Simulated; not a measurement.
**Y2Ni7 (R-3m): from the first guess to the electronic structure**

What volume does Y2Ni7 (R-3m) take, and is it a metal or an insulator at this level? The pressure is brought towards zero step by step, and the electronic structure follows.

Program: an electronic-structure code. Level of theory: DFT PBE, scalar-relativistic, plane waves, PAW. These are calculated values, not measurements.

## 1. The starting structure

Symmetry: R-3m, No. 166, trigonal system. Conventional cell: a = 4.938 Å, b = 4.938 Å, c = 36.107 Å, α = 90.00°, β = 90.00°, γ = 120.00°. Around Y (site symmetry 3m) lie 18 Ni at 2.86 to 3.27 Å. Y (site symmetry 3m) is surrounded by 12 Ni at 2.82 to 3.11 Å and 3 Y at 3.18 Å. Ni (site symmetry 3m) has 6 Ni at 2.43 to 2.45 Å as nearest neighbours. Around Ni (site symmetry 3m) lie 6 Ni at 2.44 Å. Ni (site symmetry m) is surrounded by 7 Ni at 2.43 to 2.51 Å. Ni (site symmetry 2/m) has 8 Ni at 2.44 to 2.47 Å as nearest neighbours. Ni (site symmetry -3m) has 6 Ni at 2.51 Å as nearest neighbours.

As a file:

```cif
data_structure
_symmetry_space_group_name_H-M 'R-3m:H'
_symmetry_Int_Tables_number 166
_cell_length_a 4.9379
_cell_length_b 4.9379
_cell_length_c 36.1068
_cell_angle_alpha 90.000
_cell_angle_beta 90.000
_cell_angle_gamma 120.000
_cell_volume 762.43
loop_
_atom_site_label
_atom_site_type_symbol
_atom_site_symmetry_multiplicity
_atom_site_Wyckoff_symbol
_atom_site_fract_x
_atom_site_fract_y
_atom_site_fract_z
_atom_site_occupancy
Y1 Y 6 c 0.00000 0.00000 0.05044 1
Y2 Y 6 c 0.66667 0.33333 0.18617 1
Ni1 Ni 6 c 0.00000 0.00000 0.27818 1
Ni2 Ni 6 c 0.33333 0.66667 0.27840 1
Ni3 Ni 18 h 0.50038 0.49962 0.10963 1
Ni4 Ni 9 e 0.50000 0.00000 0.00000 1
Ni5 Ni 3 b 0.33333 0.66667 0.16667 1
```

Starting moments: Ni 0.80 μB.

## 2. Full relaxation

Input file input.yaml:

```yaml
crystal:
  lattice:
    - [2.468942016, 1.4254443375, 12.0356145209]
    - [-2.468942016, 1.4254443375, 12.0356145209]
    - [0.0, -2.8508886751, 12.0356145209]
  atoms:
    - { symbol: "Y", position: [0.050436, 0.050436, 0.050436] }
    - { symbol: "Y", position: [0.852838, 0.852838, 0.852838] }
    - { symbol: "Y", position: [0.949564, 0.949564, 0.949564] }
    - { symbol: "Y", position: [0.147162, 0.147162, 0.147162] }
    - { symbol: Ni, position: [0.278181, 0.278181, 0.278181], spin: 0.8 }
    - { symbol: Ni, position: [0.611735, 0.611735, 0.611735], spin: 0.8 }
    - { symbol: Ni, position: [0.610012, 0.108866, 0.610012], spin: 0.8 }
    - { symbol: Ni, position: [0.388265, 0.388265, 0.388265], spin: 0.8 }
    - { symbol: Ni, position: [0.5, 0.5, 0.0], spin: 0.8 }
    - { symbol: Ni, position: [0.891134, 0.389988, 0.389988], spin: 0.8 }
    - { symbol: Ni, position: [0.5, 0.5, 0.5], spin: 0.8 }
    - { symbol: Ni, position: [0.108866, 0.610012, 0.610012], spin: 0.8 }
    - { symbol: Ni, position: [0.721819, 0.721819, 0.721819], spin: 0.8 }
    - { symbol: Ni, position: [0.389988, 0.891134, 0.389988], spin: 0.8 }
    - { symbol: Ni, position: [0.610012, 0.610012, 0.108866], spin: 0.8 }
    - { symbol: Ni, position: [0.5, 0.0, 0.5], spin: 0.8 }
    - { symbol: Ni, position: [0.0, 0.5, 0.5], spin: 0.8 }
    - { symbol: Ni, position: [0.389988, 0.389988, 0.891134], spin: 0.8 }
basis:
  ecutwfc: 420
  ecutrho_ratio: 4
kpoints:
  mp_grid: { grid: [8, 8, 8] }
hamiltonian:
  xc: pbe
scf:
  occupations: { method: gaussian, width: 0.05 }
output:
  forces: true
  stress: true
  eigenvalues: true
  populations: true
magnetization:
  spin_polarized: true
relax:
  f_tol: 0.01
  max_steps: 60
  cell: { stress_tol: 0.04 }
```

Started as:

```console
> dft run input.yaml --threads 8 --pin off --max-ram 22528MiB --backend cpu --events-out ev --progress --plain --runs-dir out
```

Further steps of the session: The electronic structure.

What does the calculation give? Wanted: space group; conventional cell; volume; pressure; gap; states at the Fermi level; spin moments in spheres.

As calculated:

| quantity | value |
| --- | --- |
| space group | R-3m (No. 166) |
| conventional cell | a = 4.943 Å, b = 4.943 Å, c = 36.284 Å, α = 90.00°, β = 90.00°, γ = 120.00° |
| volume | 14.220 Å³/atom |
| pressure | 0.00 GPa |
| gap | none (metal) |
| states at the Fermi level | 16 per eV per cell |
| spin moments in spheres | Ni 0.23, 0.18, 0.33, 0.10 μB |

In words: From the first run shown, the volume went from 14.12 to 14.22 Å³/atom (+0.7 %) in one relaxation, where the pressure is zero within 0.01 GPa. Only this one magnetic order is considered here. There is no gap at this level of theory; the largest share of the states at the Fermi level is Ni 3d (83 % of the projected weight). A measured lattice constant a of Y2Ni7 is 4.9465 Å (powder; “Improvement of reversible H storage capacity by fine tuning of the composition in the pseudo-binary systems A2-xLaxNi7 (A = Gd, Sm, Y, Mg)”, 2021, arxiv:2102.04161); the calculated 4.943 Å misses it by -0.1 %. 2 values of this kind are on record (4.9465 to 4.952 Å); this one was drawn at random, those with a stated uncertainty first. The calculation is for 0 K without zero-point motion. A measured lattice constant c of Y2Ni7 is 36.26 Å (powder; “Improvement of reversible H storage capacity by fine tuning of the composition in the pseudo-binary systems A2-xLaxNi7 (A = Gd, Sm, Y, Mg)”, 2021, arxiv:2102.04161); the calculated 36.284 Å misses it by +0.1 %. 2 values of this kind are on record (36.23 to 36.26 Å); this one was drawn at random, those with a stated uncertainty first.

**Sources of the measured values.**

Y₂Ni₇, rhombohedral Gd₂Co₇-type phase (R-3m): measured structure, magnetism and heat capacity

Y₂Ni₇ is a ferromagnet at low temperature, described as weak and itinerant [1]. In an annealed arc-melted polycrystal, the temperature derivative of the susceptibility, measured in 2 kOe, puts the Curie temperature near 53 K [1]. In single crystals grown from calcium flux, with about 2% Ca by EDX, the magnetization rises strongly on cooling below 55 K [2]. The two figures rest on different criteria and agree well.

Rietveld refinement of powder X-ray data gives, on hexagonal axes, a = 4.952 Å and c = 36.230 Å for the polycrystal [1], and a = 4.9465(3) Å and c = 36.260(2) Å for a single-phase sample that microprobe analysis shows to be slightly nickel-poor [3]. The differences have opposite signs in a and c, so they are not a uniform scaling of the cell.

The ordered moment is small. The flux-grown crystals saturate quickly at 0.51 μB per formula unit at 2 K [2], or about 0.07 μB per Ni. The polycrystal reaches 0.06 μB per Ni at 4 K and 50 kOe without full saturation, which the source tentatively links to itinerancy [1]. Spin fluctuations probably keep these moments below that of a static mean-field calculation. The Curie–Weiss effective moment, 0.93 μB per Ni from data above 200 K [1], is a paramagnetic quantity, not a measure of the ordered moment itself.

A low-temperature heat capacity fit with electronic, spin-wave and lattice terms gives a linear coefficient of 52.3 mJ/(mol K²), which the source calls enhanced [1]. The Debye temperature of 306 K derived from the same fit [1] is doubtful: the printed T³ coefficient and formula, with nine atoms per formula unit, give roughly 330 K.

Sources

[1] "Investigation of weak itinerant ferromagnetism and critical behavior of Y$_2$Ni$_7$" (2011, arXiv:1111.6343)
[2] "Single crystal growth from light, volatile, and reactive materials using lithium and calcium flux" (2014, arXiv:1402.6004)
[3] "Improvement of reversible H storage capacity by fine tuning of the composition in the pseudo-binary systems A2-xLaxNi7 (A = Gd, Sm, Y, Mg)" (2021, arXiv:2102.04161)

From “Improvement of reversible H storage capacity by fine tuning of the composition in the pseudo-binary systems A2-xLaxNi7 (A = Gd, Sm, Y, Mg)”, 2021, arxiv:2102.04161, for a powder of Y2Ni7: lattice constant a 4.9465 ± 0.0003 Å; lattice constant c 36.26 ± 0.002 Å.

Timing: of two timed runs behind this (inputs of 18 atoms), the shorter took 8.5 min of wall time and the longer 11 min, on 8 threads of Arm Neoverse V1. Of these: PBE cell relaxation, 11 min. The hosts were shared with other jobs. The program was a development build.
